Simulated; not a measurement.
Input and command of a calculation (plane waves; scalar-relativistic PAW potentials unless the input names others):

```yaml
crystal:
  lattice:
    - [0.0, 3.0770108304, 3.0770108304]
    - [3.0770108304, 0.0, 3.0770108304]
    - [3.0770108304, 3.0770108304, 0.0]
  atoms:
    - { symbol: Mg, position: [0.25, 0.25, 0.25] }
    - { symbol: Mg, position: [0.75, 0.75, 0.75] }
    - { symbol: Ge, position: [0.0, 0.0, 0.0] }
basis:
  ecutwfc: 420
kpoints:
  mp_grid: { grid: [10, 10, 10] }
hamiltonian:
  xc: pbe
scf:
  max_iter: 75
output:
  forces: true
  eigenvalues: true
  stress: true
```

```bash
dft run input.yaml --threads 1 --pin off --max-ram 2560MiB --backend cpu --events-out ev --progress --plain --runs-dir out
```

Question: Will this input run?

Answer: The program refuses it, because of no occupation method (scf.occupations: {"method": "gaussian", "width": 0.01} → not typed). With the sound run's settings it is accepted.

Abridged log:
```
Error: YAML parse error: `scf.occupations.method` is required: fixed only where the cell keeps a band gap throughout the run, explicit beside scf.occupations.values (under evaluate: without them), else a smearing such as fermi_dirac (scf.occupations.width is optional; its entry in the input reference gives the default)
```